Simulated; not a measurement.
Input and command of a calculation (plane waves; scalar-relativistic PAW potentials unless the input names others):

```yaml
crystal:
  lattice:
    - [-2.0853239247, 2.0853239247, 4.8503951867]
    - [2.0853239247, -2.0853239247, 4.8503951867]
    - [2.0853239247, 2.0853239247, -4.8503951867]
  atoms:
    - { symbol: "Y", position: [0.0, 0.0, 0.0] }
    - { symbol: Si, position: [0.3719834877, 0.3719834877, 0.0] }
    - { symbol: Si, position: [0.6280165123, 0.6280165123, 0.0] }
    - { symbol: Os, position: [0.75, 0.25, 0.5] }
    - { symbol: Os, position: [0.25, 0.75, 0.5] }
basis:
  ecutwfc: 420
  ecutrho_ratio: 2
kpoints:
  mp_grid: { grid: [12, 12, 12] }
hamiltonian:
  xc: pbe
scf:
  occupations: { method: gaussian, width: 0.1 }
  max_iter: 50
output:
  forces: true
  eigenvalues: true
  stress: true
```

```bash
dft run input.yaml --threads 1 --pin off --max-ram 2560MiB --backend cpu --events-out ev --progress --plain --runs-dir out
```

Abridged log:
```
Warning: basis.ecutrho_ratio = 2 (ecutrho = 840 eV) is below the records' recommended 1680 eV
Basis set: ecut = 420 eV, 1653 PW (Γ), exchange–correlation on 64×64×64 points (8 copies of the dense FFT grid, shifted against one another)
Bands: 31, of which v1, the nominal top of the filled ones, is band 26 counted from 1 (25 counted from 0)
Symmetry: 16 space group operations
k-points: 163 of 1728
SCF iter   1: F=—  HF=-27892.943193 eV  |F-HF|=—  |Δ(HF+E_count)|=         —  Δρ=2.59e-3  dr2=2.81e-3  ethr=1.77e-3  ⟨swp⟩=5.4  Hψ=20166  notcnv=0
SCF iter   2: F=—  HF=-27892.944046 eV  |F-HF|=—  |Δ(HF+E_count)|=   8.53e-4  Δρ=1.38e-3  dr2=7.97e-4  ethr=5.51e-6  ⟨swp⟩=2.3  Hψ=9375  notcnv=0
SCF iter   3: F=—  HF=-27892.944159 eV  |F-HF|=—  |Δ(HF+E_count)|=   1.13e-4  Δρ=2.25e-4  dr2=3.54e-5  ethr=1.56e-6  ⟨swp⟩=2.8  Hψ=8688  notcnv=0
SCF iter   4: F=—  HF=-27892.944140 eV  |F-HF|=—  |Δ(HF+E_count)|=   1.88e-5  Δρ=7.14e-5  dr2=4.75e-6  ethr=6.94e-8  ⟨swp⟩=2.4  Hψ=7080  notcnv=0
SCF iter   5: F=—  HF=-27892.944140 eV  |F-HF|=—  |Δ(HF+E_count)|=   9.74e-8  Δρ=1.44e-5  dr2=1.48e-7  ethr=9.32e-9  ⟨swp⟩=2.5  Hψ=6830  notcnv=0
SCF iter   6: F=-27892.944140 eV  HF=-27892.944140 eV  |F-HF|=9.42e-10  |Δ(HF+E_count)|=   5.91e-8  Δρ=3.75e-6  dr2=1.30e-8  ethr=1.96e-10  ⟨swp⟩=7.0  Hψ=19331  notcnv=0
SCF 1 converged in 6 iterations: F = -27892.944140 eV  dr2 = 1.30e-8
SCF converged after 6 iterations
Free energy (F): -27892.944140 eV
Harris-Foulkes:  -27892.944140 eV  (|F-HF|=9.42e-10)
Internal energy: -27892.930400 eV  (E = F + TS)
E sigma→0 (E₀):  -27892.937270 eV
Entropy (-TS):   -0.013740 eV (-2.748 meV/atom)
Fermi energy:    15.340304 eV
--- Forces (eV/Å), atoms counted from 1 ---
  atom   1  Y      0.00000000     0.00000000     0.00000000
  atom   2  Si     0.00000000     0.00000000    -0.00033612
  atom   3  Si     0.00000000     0.00000000     0.00033612
  atom   4  Os     0.00000000     0.00000000     0.00000000
  atom   5  Os     0.00000000     0.00000000     0.00000000
--- Stress (GPa, compression-positive) ---
        0.000754       0.000000       0.000000
        0.000000       0.000754       0.000000
        0.000000       0.000000       0.006950
  P = ⅓ Tr σ = 0.0028 GPa (0.028 kbar)
settings of this run that can trade accuracy for cost: basis.ecutrho_ratio < 4. Do not mix this run's numbers with those of runs without the same settings; the input reference describes each key
```

One setting here is unusual or wrong in general: a density cutoff too low for products of the waves, which reach up to 4 times the waves' cutoff (basis.ecutrho_ratio: not typed → 2). For this cell it did little harm to the result: the run converged in 6 SCF iterations with an energy at zero smearing 0.01 meV/atom below the reference's, pressure 0.00 GPa, largest force 0.000 eV/Å, no gap on the mesh. A reference run on usual settings, whose relaxation ended at this geometry, converged, and the end of its own relaxation has pressure 0.00 GPa, largest force 0.000 eV/Å, no gap on the mesh.

Time: 39 s on 1 thread of Arm Neoverse V1 (shared host), peak memory 0.61 GiB.